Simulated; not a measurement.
# Te2W (Pmn2_1): settings compared

One crystal, Te2W, is run at these levels: revPBE, PBEsol+D3(BJ); tasks: relaxation of cell and atoms.

Everything below comes from runs of the program. Logs are shortened: lines on timing, memory, paths and dates and some standing lists are left out, and cuts for length are marked.

### 1 The crystal as given

Symmetry: Pmn2_1, No. 31, orthorhombic system. The conventional cell has a = 3.496 Å, b = 6.282 Å, c = 14.070 Å, α = 90.00°, β = 90.00°, γ = 90.00°. Around W (site symmetry m) lie 6 Te at 2.71 to 2.82 Å and 2 W at 2.86 Å. W (site symmetry m) is surrounded by 6 Te at 2.71 to 2.82 Å and 2 W at 2.86 Å. Te (site symmetry m) is surrounded by 3 W at 2.71 to 2.72 Å. Te (site symmetry m) has 3 W at 2.81 Å as nearest neighbours. Te (site symmetry m) is surrounded by 3 W at 2.71 Å. Around Te (site symmetry m) lie 3 W at 2.82 Å.

### 2 Relaxation of cell and atoms, revPBE

input.yaml reads:

```yaml
crystal:
  lattice:
    - [3.496, 0.0, 0.0]
    - [0.0, 6.282, 0.0]
    - [0.0, 0.0, 14.07]
  atoms:
    - { symbol: W, position: [0.0, 0.9005, 0.5] }
    - { symbol: W, position: [0.5, 0.0995, 0.0] }
    - { symbol: W, position: [0.5, 0.5414, 0.5149] }
    - { symbol: W, position: [0.0, 0.4586, 0.0149] }
    - { symbol: Te, position: [0.5, 0.8002, 0.36] }
    - { symbol: Te, position: [0.0, 0.1998, 0.86] }
    - { symbol: Te, position: [0.0, 0.8517, 0.1107] }
    - { symbol: Te, position: [0.5, 0.1483, 0.6107] }
    - { symbol: Te, position: [0.5, 0.3559, 0.1551] }
    - { symbol: Te, position: [0.0, 0.6441, 0.6551] }
    - { symbol: Te, position: [0.0, 0.2941, 0.4035] }
    - { symbol: Te, position: [0.5, 0.7059, 0.9035] }
hamiltonian:
  xc: revpbe
  pseudopotentials: { kind: paw }
kpoints:
  mp_grid: { grid: [8, 5, 2] }
scf:
  occupations: { method: fermi_dirac, width: 0.05 }
output:
  forces: true
  stress: true
  eigenvalues: true
relax:
  f_tol: 0.01
  max_steps: 40
  cell: { stress_tol: 0.05 }
```

Potentials or basis: built-in PAW.

The run is started by

```sh
$ dft run input.yaml --threads 4 --pin off --max-ram 11264MiB --backend cpu --events-out ev --progress --plain --runs-dir out
```

What it wrote:

```text
Warning: RAYON_NUM_THREADS=4 ignored (pool sized by the plan → 4); use --threads N
Engine: dft, x86_64-unknown-linux-gnu
Pseudopotentials: kind: paw
Pseudopotential: W, paw, valence charge 14, recommended cutoff 420 eV (normal), W.paw
Pseudopotential: Te, paw, valence charge 16, recommended cutoff 420 eV (normal), Te.paw
Functional definition: revPBE
  parameter kappa = 1.245
  parameter beta = 0.06672455060314922
  exchange = pbe_x(kappa = kappa, mu = beta*pi^2/3)
[... 381 lines left out ...]
  k-point 1: bands = ["-66.7770", "-66.7770", "-66.7457", "-66.7457", "-31.1511", "-31.1511", "-31.1422", "-31.1422", "-31.0649", "-31.0649", "-30.9797", "-30.9797", "-30.9596", "-30.9596", "-30.7621", "-30.7621", "-29.6159", "-29.6159", "-29.6107", "-29.6107", "-29.6012", "-29.6012", "-29.5988", "-29.5988", "-29.5771", "-29.5771", "-29.5711", "-29.5711", "-29.5559", "-29.5559", "-29.5463", "-29.5463", "-29.5455", "-29.5455", "-29.5377", "-29.5377", "-29.4136", "-29.4136", "-29.4131", "-29.4131", "-29.3995", "-29.3995", "-29.3982", "-29.3982", "-29.3464", "-29.3464", "-29.3379", "-29.3379", "-29.2978", "-29.2978", "-29.2951", "-29.2951", "-29.2931", "-29.2931", "-29.2850", "-29.2850", "-5.6456", "-5.6456", "-4.5503", "-4.5503", "-3.7275", "-3.7275", "-3.4974", "-3.4974", "1.4524", "1.4524", "1.8091", "1.8091", "2.6501", "2.6501", "3.2763", "3.2763", "4.5099", "4.5099", "4.8141", "4.8141", "4.9489", "4.9489", "5.3251", "5.3251", "5.7665", "5.7665", "5.9856", "5.9856", "6.4393", "6.4393", "6.7359", "6.7359", "7.0654", "7.0654", "7.4083", "7.4083", "8.3860", "8.3860", "8.5524", "8.5524", "9.0191", "9.0191", "9.4469", "9.4469", "9.8032", "9.8032", "10.6913", "10.6913", "10.7801", "10.7801", "10.8153", "10.8153", "11.2347", "11.2347", "11.7565"]
  k-point 2: bands = ["-66.7770", "-66.7770", "-66.7457", "-66.7457", "-31.1512", "-31.1512", "-31.1432", "-31.1432", "-31.0649", "-31.0649", "-30.9796", "-30.9796", "-30.9593", "-30.9593", "-30.7608", "-30.7608", "-29.6159", "-29.6159", "-29.6107", "-29.6107", "-29.6011", "-29.6011", "-29.5988", "-29.5988", "-29.5771", "-29.5771", "-29.5711", "-29.5711", "-29.5559", "-29.5559", "-29.5462", "-29.5462", "-29.5455", "-29.5455", "-29.5377", "-29.5377", "-29.4137", "-29.4137", "-29.4131", "-29.4131", "-29.3994", "-29.3994", "-29.3984", "-29.3984", "-29.3463", "-29.3463", "-29.3379", "-29.3379", "-29.2979", "-29.2979", "-29.2956", "-29.2956", "-29.2932", "-29.2932", "-29.2851", "-29.2851", "-5.5162", "-5.5154", "-4.5102", "-4.5085", "-3.9959", "-3.9956", "-3.5399", "-3.5393", "1.4512", "1.4604", "2.2264", "2.2326", "2.7817", "2.7820", "3.3614", "3.3641", "4.2818", "4.2823", "4.8594", "4.8596", "5.0470", "5.0470", "5.3250", "5.3382", "5.3629", "5.3778", "6.1671", "6.2033", "6.2949", "6.3441", "6.6662", "6.6666", "6.9954", "7.0070", "7.1687", "7.1690", "8.1220", "8.1335", "8.3907", "8.3907", "8.9440", "8.9618", "9.5263", "9.5787", "10.0245", "10.0248", "10.4781", "10.6270", "10.7865", "10.7904", "10.9934", "10.9936", "11.0424", "11.4258", "11.7880"]
  k-point 29: bands = ["-66.7597", "-66.7597", "-66.7596", "-66.7596", "-31.2187", "-31.2187", "-31.2186", "-31.2186", "-31.0424", "-31.0424", "-31.0424", "-31.0424", "-30.8360", "-30.8360", "-30.8359", "-30.8359", "-29.6042", "-29.6042", "-29.6041", "-29.6041", "-29.5975", "-29.5975", "-29.5975", "-29.5975", "-29.5735", "-29.5735", "-29.5735", "-29.5735", "-29.5438", "-29.5438", "-29.5438", "-29.5438", "-29.5413", "-29.5413", "-29.5412", "-29.5412", "-29.3995", "-29.3995", "-29.3994", "-29.3994", "-29.3948", "-29.3948", "-29.3946", "-29.3946", "-29.3466", "-29.3466", "-29.3464", "-29.3464", "-29.2962", "-29.2962", "-29.2960", "-29.2960", "-29.2874", "-29.2874", "-29.2872", "-29.2872", "-3.6438", "-3.6438", "-3.6435", "-3.6435", "-3.1818", "-3.1818", "-3.1816", "-3.1816", "1.3789", "1.3789", "1.3792", "1.3792", "2.6499", "2.6499", "2.6501", "2.6501", "3.8202", "3.8202", "3.8242", "3.8242", "4.7531", "4.7531", "4.7568", "4.7568", "5.1220", "5.1220", "5.1274", "5.1274", "5.5369", "5.5369", "5.5381", "5.5381", "6.3405", "6.3405", "6.3426", "6.3426", "8.7813", "8.7813", "8.7848", "8.7848", "9.3422", "9.3422", "9.3489", "9.3489", "9.7207", "9.7207", "9.7388", "9.7388", "10.9964", "10.9964", "11.0421", "11.0421", "11.3599", "11.3599", "11.3770"]
--- Relaxed structure (20 steps of the walk, 20 accepted, 3 SCFs on fresh bases) ---
  F+E_penalty+E_count = -97467.01519676 eV   max|allowed force component| = 8.454e-3 eV/Å   (the final SCF, on the basis selected at the relaxed cell)
  cell:  # Å, volume = 446.9323 Å³
    - [3.524399362639362, 0.0, 0.0]
    - [0.0, 6.36268224710786, 0.0]
    - [0.0, 0.0, 19.930416860205476]
  atoms:
    - { symbol: W, position: [-1.147698527118633e-36, 0.9278381748099789, 0.5022959140133717] }
    - { symbol: W, position: [0.5, 0.07216182519002094, 0.0022959140133716944] }
    - { symbol: W, position: [0.5, 0.5715794786319798, 0.5124329465397918] }
    - { symbol: W, position: [-1.147698527118633e-36, 0.42842052136802017, 0.012432946539791595] }
    - { symbol: Te, position: [0.5, 0.8306426932107126, 0.40231538968702624] }
    - { symbol: Te, position: [1.2624683798304962e-35, 0.1693573067892874, 0.9023153896870261] }
    - { symbol: Te, position: [-1.147698527118633e-36, 0.8228052201879487, 0.08136734569451523] }
    - { symbol: Te, position: [0.5, 0.17719477981205142, 0.5813673456945151] }
    - { symbol: Te, position: [0.5, 0.33124545290480084, 0.11241029474333741] }
    - { symbol: Te, position: [-1.147698527118633e-36, 0.6687545470951992, 0.612410294743337] }
    - { symbol: Te, position: [-1.147698527118633e-36, 0.32222621768016096, 0.4333781093219578] }
    - { symbol: Te, position: [0.5, 0.6777737823198384, 0.933378109321958] }
```

It took 14 min on 4 threads of Intel Xeon at 2.70GHz, shared host; peak memory 2 GiB.

Results:

| Quantity | Value |
| --- | --- |
| Free energy | -97467.0152 eV |
| Relaxed volume | 37.24 Å³/atom |
| Relaxed cell | a = 3.524 Å, b = 6.363 Å, c = 19.930 Å, α = 90.00°, β = 90.00°, γ = 90.00° |
| Space group after relaxing (to 0.05 Å) | Pnma (No. 62) |
| Energy gained by relaxing | 47.8 meV/atom |
| Ionic steps | 23 |
| Pressure after relaxing | 0.0 GPa |
| Largest force after relaxing | 0.011 eV/Å |
| Band gap on the k mesh | none (metal or under the smearing width) |

Forces in eV/Å, atoms in the order of the input:
```
W    0.000 -0.007  0.008
W    0.000  0.007  0.008
W    0.000  0.007 -0.007
W    0.000 -0.007 -0.007
Te   0.000 -0.002  0.006
Te   0.000  0.002  0.006
Te   0.000  0.000 -0.003
Te   0.000  0.000 -0.003
Te   0.000 -0.003 -0.005
Te   0.000  0.003 -0.005
Te   0.000 -0.001  0.001
Te   0.000  0.001  0.001
```

Step by step:
```tsv
step	energy change (eV)	largest force (eV/Å)	volume (Å³)
1	0.0000	0.2896	309.00
2	-0.0561	0.6488	348.80
3	-0.3447	0.0640	343.58
4	-0.4256	0.0723	355.18
5	-0.4385	0.1033	368.83
6	-0.4455	0.0080	366.32
7	-0.4456	0.0022	366.30
8	-0.4459	0.0155	366.16
9	-0.4462	0.0172	366.24
10	-0.4464	0.0082	366.12
11	-0.4849	0.0084	366.12
12	-0.5050	0.0509	375.38
13	-0.5317	0.0868	388.41
14	-0.5429	0.1662	406.40
15	-0.5481	0.0087	411.62
16	-0.5483	0.0012	410.76
17	-0.5612	0.0012	410.76
18	-0.5648	0.0034	418.75
19	-0.5672	0.0662	434.20
20	-0.5678	0.0175	444.33
21	-0.5676	0.0198	446.16
22	-0.5676	0.0109	446.93
23	-0.5737	0.0109	446.93
```

Final structure:
```
CELL_PARAMETERS angstrom
3.52440 0.00000 0.00000
0.00000 6.36268 0.00000
0.00000 0.00000 19.93042
ATOMIC_POSITIONS crystal
W 0.00000 0.92784 0.50230
W 0.50000 0.07216 0.00230
W 0.50000 0.57158 0.51243
W 0.00000 0.42842 0.01243
Te 0.50000 0.83064 0.40232
Te 0.00000 0.16936 0.90232
Te 0.00000 0.82281 0.08137
Te 0.50000 0.17719 0.58137
Te 0.50000 0.33125 0.11241
Te 0.00000 0.66875 0.61241
Te 0.00000 0.32223 0.43338
Te 0.50000 0.67777 0.93338
```

Caveat: the volume moved by over 15 %; the plane-wave basis is chosen anew once the cell has moved, so the energies of steps on either side of that aren't comparable; this functional lacks dispersion, which binds the layers, so the pressure and a relaxed spacing across them are unreliable, and here the layers came unbound; the volume moved by +45 % from the deposited cell, more than functionals usually miss; the PAW data sets come from PBE, with cores solved anew for the run's functional, which leaves a small shift of forces and pressure. revPBE gives volumes clearly too large for solids.

### 3 Relaxation of cell and atoms, PBEsol+D3(BJ)

input.yaml: that of step 2 with these lines changed.

```diff
@@ -19,4 +19,5 @@
 hamiltonian:
-  xc: revpbe
+  xc: pbesol
   pseudopotentials: { kind: paw }
+  dispersion: d3bj
 kpoints:
@@ -29,2 +30,6 @@
   eigenvalues: true
+  write_density: true
+  write_potential: true
+  elf: true
+  volumetric_format: npy
 relax:
```

Potentials or basis: built-in PAW.

The run is started by

```sh
$ dft run input.yaml --threads 4 --pin off --max-ram 11264MiB --backend cpu --events-out ev --progress --plain --runs-dir out
```

It took 4.4 min on 4 threads of Intel Xeon at 2.70GHz, shared host; peak memory 1.5 GiB.

The run converged. Its results:

```
Free energy                            : -96246.1834 eV
Relaxed volume                         : 23.25 Å³/atom
Relaxed cell                           : a = 3.442 Å, b = 6.211 Å, c = 13.050 Å, α = 90.00°, β = 90.00°, γ = 90.00°
Space group after relaxing (to 0.05 Å) : Pmn2_1 (No. 31)
Energy gained by relaxing              : 37.8 meV/atom
Ionic steps                            : 8
Pressure after relaxing                : 0.0 GPa
Largest force after relaxing           : 0.004 eV/Å
Band gap on the k mesh                 : none (metal or under the smearing width)
```

Forces in eV/Å, atoms in the order of the input:
```
W    0.000  0.003  0.002
W    0.000 -0.003  0.002
W    0.000 -0.003  0.003
W    0.000  0.003  0.003
Te   0.000 -0.001  0.000
Te   0.000  0.001  0.000
Te   0.000  0.002 -0.002
Te   0.000 -0.002 -0.002
Te   0.000  0.000 -0.003
Te   0.000  0.000 -0.003
Te   0.000  0.002  0.000
Te   0.000 -0.002  0.000
```

The path:
```tsv
step	energy change (eV)	largest force (eV/Å)	volume (Å³)
1	0.0000	0.2261	309.00
2	-0.3215	0.1223	293.06
3	-0.4208	0.1018	283.05
4	-0.4280	0.2914	279.16
5	-0.4579	0.0629	278.69
6	-0.4596	0.0124	278.94
7	-0.4597	0.0041	278.95
8	-0.4535	0.0042	278.95
```

Final structure:
```cif
data_structure
_symmetry_space_group_name_H-M 'P 1'
_symmetry_Int_Tables_number 1
_cell_length_a 3.4418
_cell_length_b 6.2107
_cell_length_c 13.0496
_cell_angle_alpha 90.000
_cell_angle_beta 90.000
_cell_angle_gamma 90.000
_cell_volume 278.95
loop_
_atom_site_label
_atom_site_type_symbol
_atom_site_fract_x
_atom_site_fract_y
_atom_site_fract_z
_atom_site_occupancy
W1 W 0.00000 0.89014 0.49950 1
W2 W 0.50000 0.10986 0.99950 1
W3 W 0.50000 0.53385 0.51537 1
W4 W 0.00000 0.46615 0.01537 1
Te1 Te 0.50000 0.79272 0.34828 1
Te2 Te 0.00000 0.20728 0.84828 1
Te3 Te 0.00000 0.86066 0.11561 1
Te4 Te 0.50000 0.13934 0.61561 1
Te5 Te 0.50000 0.36310 0.16666 1
Te6 Te 0.00000 0.63690 0.66666 1
Te7 Te 0.00000 0.28431 0.39879 1
Te8 Te 0.50000 0.71569 0.89879 1
```

Levels at points of the mesh, in eV from the Fermi level:
```csv
k point,band 90,band 91,band 92,band 93,band 94,band 95
"(0.00, 0.00, 0.00)",-0.31,-0.09,0.28,0.68,0.72,0.85
"(0.00, 0.00, -0.50)",-0.26,0.10,0.10,0.73,0.73,1.02
"(-0.50, 0.00, 0.00)",-1.92,-1.68,-1.68,1.11,1.11,1.48
"(-0.50, 0.00, -0.50)",-1.89,-1.70,-1.70,0.93,0.93,1.44
```

Caveat: the plane-wave basis is chosen anew once the cell has moved, so the energies of steps on either side of that aren't comparable; the PAW data sets come from PBE, with cores solved anew for the run's functional, which leaves a small shift of forces and pressure.
